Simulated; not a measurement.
**Ge on a Si site in Si**

Computed with DFT PBEsol, scalar-relativistic, plane waves, PAW. (420 eV cutoff, 3×3×3 k-mesh, Gaussian smearing of 0.02 eV, collinear spin in charge +1, -1 alone)

Host crystal, relaxed:

```
CELL_PARAMETERS angstrom
0.00000 2.71692 2.71692
2.71692 0.00000 2.71692
2.71692 2.71692 0.00000
ATOMIC_POSITIONS crystal
Si 0.25000 0.25000 0.25000
Si 0.00000 0.00000 0.00000
```

Supercell of 32 atoms, rows in host cell vectors: 1 -3 1; -3 1 1; 1 1 -3. Atoms relax at the host's cell from a start displaced at random by 0.05 Å near the defect, so other minima may exist. The cell is small, so energies carry finite-size errors of tenths of an eV. The host's Kohn–Sham gap is 0.46 eV. Atoms are taken from and returned to the elements' standard states. Charged cells are corrected for image charges with the computed static dielectric tensor (mean 13.3) and aligned with the host's potential at far atoms (alignment terms reach 0.17 eV; the program doubts the alignment in some charges, where it is up to 0.17 eV). No band-filling term is added, and the Fermi level counts from the host's valence band top.

Starting moments were lost in some runs.

Defect: Ge on a Si site set at (0.250, 0.250, 0.250) of the host cell. Before relaxation its nearest neighbours are 4 Si at 2.35 Å.

| charge | E_f at the valence band top (eV) | over the neutral state (eV) | moment (μB) | largest move (Å) | atoms near the site |
| --- | --- | --- | --- | --- | --- |
| +1 | 0.20 | 0.16 | 0.00 | 0.04 | 4 Si at 2.39 Å |
| 0 | 0.04 | 0.00 | 0.00 | 0.04 | 4 Si at 2.39 Å |
| -1 | 0.77 | 0.74 | 0.00 | 0.04 | 4 Si at 2.39 Å |

Among the charges computed the stable one is 0 at the valence band top and stays so across the gap. In charge +1, -1 the extra carrier would gain by moving to a band edge of the host, so it isn't bound in the gap. In charge +1, -1 the cell has partly filled bands: a level of the defect may be part filled, the carrier may sit in the host's bands, or levels may cross between the k points, so transitions that involve it are doubtful.

Time and hardware: 6 of the runs behind this (inputs of 2 to 32 atoms) took 0.85 s to 6.1 min of wall time each (median 59 s), on 1 to 4 threads of Arm Neoverse V2 (where recorded). For example: PBEsol single point, 5.3 s on 4 threads; PBEsol relaxation (3 runs), 1.9 to 6.1 min each on 4 threads. Launch command of the longest: `dft run input.yaml --threads 4 --pin off --max-ram 10240MiB --backend cpu --events-out ev --progress --plain --runs-dir out`. The times give a sense of scale, and aren't a controlled comparison. Some machines were shared, and the program was a development build.
